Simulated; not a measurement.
## ZnSeO3: which input changes reach the field gradients?

Cell: a Materials Project structure (computed, not necessarily an observed phase), atoms as given.

Space group Pnma (No. 62); a = 6.0040, b = 7.8105, c = 5.1358 Å.

```csv
site,Wyckoff,site symmetry,x,y,z
Zn,4b,-1,0.0000,0.5000,0.5000
Se,4c,.m.,0.9716,0.7500,0.0153
O9,8d,1,0.1889,0.4219,0.8664
O17,4c,.m.,0.0783,0.2500,0.3199
```

One atom of each set is listed.

Reference run. The numbers come from a DFT calculation (PBE, plane waves and PAW, scalar-relativistic, 420 eV cutoff, Γ-centred 4×3×4 k-points, Fermi–Dirac smearing 0.02 eV).

It gives V_zz (10²¹ V/m²) Se -32.8 (η 0.11), O17 13.16 (η 0.68), Zn -4.13 (η 0.57), among others. Each of these runs changes the input as listed (caps on SCF iterations aside):

A. scf.lower_state_search: not typed → light; kpoints.mp_grid.grid: [4, 3, 4] → [5, 4, 5]
B. total_charge: not typed → 1; kpoints.mp_grid.shift: not typed → [0.5, 0.5, 0.5]; scf.algorithm: not typed → density_mixing

(1) How does each run end, and how far do the gradients move?

Results:

(1) 

| run | Se V_zz (η) | O17 V_zz (η) | Zn V_zz (η) | largest change of a gradient tensor, all atoms | note |
| --- | --- | --- | --- | --- | --- |
| A | -32.8 (0.11) | 13.16 (0.68) | -4.13 (0.57) | 0.00 | converged |
| B | -28.8 (0.11) | 12.85 (0.55) | -3.56 (0.56) | 4.15 | converged; cell charge +1 on a uniform background; no gap left; odd number of electrons without spin polarisation |

Run B moves them most, on Se (V_zz from -32.8 to -28.8); against its own size the tensor moves most on Zn among sites above 0.3 (by 0.69, V_zz from -4.13 to -3.56).

Run B changes total_charge, kpoints.mp_grid.shift together, so the table can't tell their shares apart.

Cost: 3 timed runs behind this (inputs of 20 atoms) took 33 to 81 s of wall time each, on one thread of Arm Neoverse V1. Launch command: `dft run input.yaml --threads 1 --pin off --max-ram 2560MiB --backend cpu --events-out ev --progress --plain --runs-dir out`. The hosts were shared with other jobs. The program was a development build.
